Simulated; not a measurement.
# SrTiO$_{3}$: symmetry broken, then relaxed

Method: DFT PBE+U, scalar-relativistic, plane waves, PAW. Cutoff 420 eV, Γ-centred 6×6×6 k-points, Gaussian smearing of 0.05 eV. U_eff on d shells: Ti 4 eV. No spin polarisation. Energies are free energies at this smearing, counted from the undisturbed cell; pressure is positive in compression.

The undisturbed cell (relaxed at this level; it needn't be the usual structure):

```
Sr Ti O
1.0
    -2.78196    2.78196    3.96346
     2.78196   -2.78196    3.96346
     2.78196    2.78196   -3.96346
Sr Ti O
2 2 6
Direct
  0.75000 0.25000 0.50000
  0.25000 0.75000 0.50000
  0.00000 0.00000 0.00000
  0.50000 0.50000 0.00000
  0.25000 0.25000 0.00000
  0.75000 0.75000 0.00000
  0.72237 0.22237 0.94474
  0.22237 0.27763 0.50000
  0.27763 0.77763 0.05526
  0.77763 0.72237 0.50000
```

The atoms are displaced (Å, in the unstrained cell):

```
atom ux uy uz
 Sr1  -0.296  -0.036  -0.053
 Sr2   0.081   0.053  -0.268
 Ti3   0.303  -0.037   0.163
 Ti4  -0.087  -0.234  -0.010
  O5   0.206   0.135   0.162
  O6  -0.105  -0.037  -0.030
  O7   0.204   0.103   0.147
  O8  -0.032   0.080  -0.168
  O9  -0.052   0.179   0.032
 O10  -0.221  -0.206   0.025
```

The atoms are then relaxed in that fixed cell.

Q: Does the relaxation return to the undisturbed structure?

A: No. It ends 0.1 meV/atom above it, nearly level but in another symmetry or volume. The disturbance itself cost 437.4 meV/atom. The final space group reads C2/m (tolerance 0.05 Å) and the volume changes by 0.00 %.

Final structure:

```
Sr Ti O
1.0
    -2.78196    2.78196    3.96346
     2.78196   -2.78196    3.96346
     2.78196    2.78196   -3.96346
Sr Ti O
2 2 6
Direct
  0.74843 0.25069 0.49929
  0.25037 0.74988 0.49951
  0.99934 0.00027 0.99917
  0.49927 0.50044 0.99939
  0.26290 0.25997 0.02312
  0.73791 0.73977 0.97794
  0.72562 0.22498 0.94836
  0.21407 0.26477 0.50050
  0.27525 0.77458 0.05224
  0.78684 0.73467 0.50047
```

The relaxation, step by step (energy from the first step):

| step | ΔE (meV/atom) | largest force component (eV/Å) | pressure (GPa) |
| --- | --- | --- | --- |
| 1 | 0.0 | 6.187 | n/a |
| 2 | -347.7 | 2.831 | n/a |
| 3 | -436.3 | 0.146 | n/a |
| 4 | -437.3 | 0.007 | n/a |
| 5 | -437.3 | 0.007 | n/a |

Frames along the relaxation (Å, eV/Å):

```xyz
10
Lattice="-2.782 2.782 3.963 2.782 -2.782 3.963 2.782 2.782 -3.963" Properties=species:S:1:pos:R:3:forces:R:3 pbc="T T T" step=1
Sr   -0.296    2.746    1.929    1.506   -0.136   -0.228
Sr    2.863    0.053    1.714    0.141   -1.045    1.704
Ti    0.303   -0.037    0.163   -4.572   -1.400   -1.342
Ti   -0.087   -0.234    3.954    4.818    6.187    2.255
O     0.206    0.135    2.143   -1.164   -0.415   -5.165
O    -0.105   -0.037    5.915    0.294   -0.981    2.119
O     1.441    4.123    0.147   -2.769    1.265   -0.532
O     1.512    1.318   -0.168   -3.353   -3.538   -0.364
O     1.492   -1.059    3.995    1.929   -3.594    0.438
O     1.017    1.338    3.989    3.170    3.658    1.115
10
Lattice="-2.782 2.782 3.963 2.782 -2.782 3.963 2.782 2.782 -3.963" Properties=species:S:1:pos:R:3:forces:R:3 pbc="T T T" step=2
Sr   -0.171    2.732    1.908    0.974    0.045    0.360
Sr    2.851   -0.041    1.870   -0.332   -0.144    0.596
Ti    0.160   -0.032    0.071   -2.831   -0.570   -1.121
Ti   -0.012   -0.139    3.953    2.100    2.682    0.892
O     0.119    0.120    2.015   -0.573   -0.220   -1.105
O    -0.077   -0.089    5.948    0.024   -0.187    0.685
O     1.337    4.166    0.099   -0.523   -0.500   -0.304
O     1.491    1.330   -0.151   -0.924   -0.873   -0.125
O     1.502   -1.177    4.025    0.519   -1.326   -0.237
O     1.144    1.475    4.044    1.567    1.092    0.360
10
Lattice="-2.782 2.782 3.963 2.782 -2.782 3.963 2.782 2.782 -3.963" Properties=species:S:1:pos:R:3:forces:R:3 pbc="T T T" step=3
Sr    0.015    2.759    1.978    0.004   -0.078    0.010
Sr    2.798   -0.039    1.993   -0.045    0.068   -0.020
Ti    0.007   -0.051   -0.003    0.012    0.093    0.070
Ti    0.024   -0.048    3.961   -0.085    0.115   -0.032
O     0.046    0.100    1.979   -0.030   -0.043    0.054
O    -0.053   -0.040    5.946   -0.018   -0.026   -0.013
O     1.208    4.037    0.017    0.146   -0.035   -0.015
O     1.536    1.268   -0.084    0.029   -0.062   -0.011
O     1.539   -1.206    3.948   -0.023   -0.072    0.005
O     1.227    1.566    4.047    0.011    0.040   -0.047
10
Lattice="-2.782 2.782 3.963 2.782 -2.782 3.963 2.782 2.782 -3.963" Properties=species:S:1:pos:R:3:forces:R:3 pbc="T T T" step=4
Sr    0.004    2.774    1.981    0.002    0.000   -0.004
Sr    2.779    0.000    1.985   -0.003    0.007    0.005
Ti    0.000   -0.005    0.002    0.002    0.000   -0.003
Ti    0.002   -0.005    3.965   -0.004    0.004    0.002
O     0.056    0.072    1.981   -0.006   -0.007    0.000
O    -0.056   -0.067    5.944    0.004    0.003    0.003
O     1.246    4.031    0.009    0.002    0.004   -0.002
O     1.533    1.251   -0.086    0.000   -0.005    0.001
O     1.534   -1.244    3.954    0.000   -0.003    0.000
O     1.247    1.537    4.047    0.003   -0.003   -0.002
10
Lattice="-2.782 2.782 3.963 2.782 -2.782 3.963 2.782 2.782 -3.963" Properties=species:S:1:pos:R:3:forces:R:3 pbc="T T T" step=5
Sr    0.004    2.774    1.981    0.003    0.000   -0.004
Sr    2.779    0.000    1.985   -0.003    0.006    0.006
Ti    0.000   -0.005    0.002    0.002    0.001   -0.003
Ti    0.002   -0.005    3.965   -0.004    0.004    0.002
O     0.056    0.072    1.981   -0.006   -0.007    0.000
O    -0.056   -0.067    5.944    0.004    0.003    0.003
O     1.246    4.031    0.009    0.002    0.004   -0.002
O     1.533    1.251   -0.086    0.000   -0.005    0.001
O     1.534   -1.244    3.954    0.000   -0.003    0.000
O     1.247    1.537    4.047    0.003   -0.003   -0.002
```

Wall time of the runs with 10 atoms in the input, where recorded: PBE+U single point (2 runs), 10 to 61 s each; PBE+U relaxation, 3.9 min. They ran on 2 threads of AMD EPYC 7R43 (Zen 3). Launch command: `dft run input.yaml --threads 2 --pin off --max-ram 5120MiB --backend cpu --events-out ev --progress --plain --runs-dir out`. Each time covers all that its run computed. The hosts were shared, so the times are rough. The program was a development build.
